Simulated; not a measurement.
Here are 5 structures of Al2O3, each relaxed with r2SCAN (a plane-wave code). Spin-unpolarised throughout; all numbers are computed.

- corundum: space group R-3c (No. 167), trigonal; conventional cell a = 4.759 Å, c = 12.995 Å, 8.49 Å³ an atom. Around Al lie 6 O at 1.86–1.97 Å; around O lie 4 Al at 1.86–1.97 Å.
- database C2/c (10 atoms): it is monoclinic, C2/c (No. 15); a = 8.739 Å, b = 5.705 Å, c = 5.090 Å, β = 114.4° in the conventional setting, 11.55 Å³ an atom. Around Al lie 5 O at 1.76–1.99 Å; around O lie 3 Al at 1.76–1.88 Å; around O lie 4 Al at 1.86–1.99 Å.
- database Cmc2_1 (10 atoms): it is orthorhombic, Cmc2_1 (No. 36); a = 9.669 Å, b = 5.510 Å, c = 4.929 Å in the conventional setting, 13.13 Å³ an atom. Around Al lie 4 O at 1.68–1.80 Å; around O lie 2 Al at 1.68 Å; around O lie 3 Al at 1.79–1.80 Å.
- database R-3 (10 atoms): the symmetry is R-3 (No. 148, trigonal); conventional cell a = 4.802 Å, c = 13.405 Å, 8.92 Å³ an atom. Around Al lie 6 O at 1.91 Å; around Al lie 6 O at 1.92 Å; around Al lie 6 O at 1.83–2.00 Å; around O lie 4 Al at 1.83–2.00 Å.
- database R3m (5 atoms): the symmetry is R3m (No. 160, trigonal); conventional cell a = 3.003 Å, c = 17.340 Å, 9.03 Å³ an atom. Around Al lie 6 O at 1.96–1.98 Å; around Al lie 5 O at 1.73–1.96 Å; around O lie 3 Al at 1.73 Å; around O lie 4 Al at 1.93–1.98 Å; around O lie 4 Al at 1.96 Å.

Question: Order them by r2SCAN energy an atom, lowest first.
A. database R-3 (10 atoms)
B. database R3m (5 atoms)
C. database C2/c (10 atoms)
D. database Cmc2_1 (10 atoms)
E. corundum

Answer: E (0 meV/atom), A (79 meV/atom), D (97 meV/atom), B (106 meV/atom), C (140 meV/atom).

Question: Does the order change among the functionals that relaxed these cells?

Answer: Not for the lowest cell. PBEsol, PBE agree on the lowest cell. PBEsol: corundum 0, database C2/c (10 atoms) 151, database Cmc2_1 (10 atoms) 134, database R-3 (10 atoms) 72, database R3m (5 atoms) 108 meV an atom. PBE: corundum 0, database C2/c (10 atoms) 93, database Cmc2_1 (10 atoms) 44, database R-3 (10 atoms) 64, database R3m (5 atoms) 91 meV an atom.

Question: What gaps does HSE06 give on these cells?

Answer: corundum: 8.11 d (Γ); database C2/c (10 atoms): 6.54 i ((-0.104, -0.104, 0.073) → Γ); database Cmc2_1 (10 atoms): 6.06 i ((-0.083, 0.083, 0.146) → Γ); database R-3 (10 atoms): 7.88 i ((0.109, 0.208, 1/6) → Γ); database R3m (5 atoms): 6.04 d (Γ) (eV; d direct, i indirect).

Question: What gaps does r2SCAN give on these cells?

Answer: corundum: 7.14 d (Γ); database C2/c (10 atoms): 5.43 i ((-0.104, -0.104, 0.073) → Γ); database Cmc2_1 (10 atoms): 4.97 i ((-0.083, 0.083, 0.146) → Γ); database R-3 (10 atoms): 6.89 i ((0.109, 0.208, 1/6) → Γ); database R3m (5 atoms): 5.07 d (Γ) (eV; d direct, i indirect).

Where an edge lies off the special points, it is a point of the mesh or the k point where a search put PBE's edge or least direct gap, reused for the other functionals, whose own edges may lie a little apart.

Coordinates of k points refer to the reciprocal vectors of the primitive cell of the runs.

The meshes of the hybrids are coarse, so their gaps aren't converged to the digits shown.

Time and hardware: 39 timed runs behind this (inputs of 5 to 10 atoms) took 1.6 s to 5.6 min of wall time each (median 19 s), on 2 to 4 threads of various AMD EPYC, Arm Neoverse and Intel Xeon processors. For example: PBE band structure (6 runs), 1.6 to 13 s each on 2 to 4 threads; r2SCAN single point (5 runs), 3 to 14 s each on 4 threads; PBEsol relaxation (5 runs), 4.6 to 44 s each on 4 threads; PBE relaxation (6 runs), 4.3 to 46 s each on 2 to 4 threads; r2SCAN relaxation (6 runs), 8.7 to 61 s each on 2 to 4 threads; HSE06 single point (5 runs), 20 s to 5.6 min each on 4 threads. Launch command of the longest: `dft run input.yaml --threads 4 --pin off --max-ram 6451MiB --backend cpu --events-out ev --progress --plain --runs-dir out`. The times give a sense of scale, and aren't a controlled comparison. The hosts were shared, and the program was a development build.
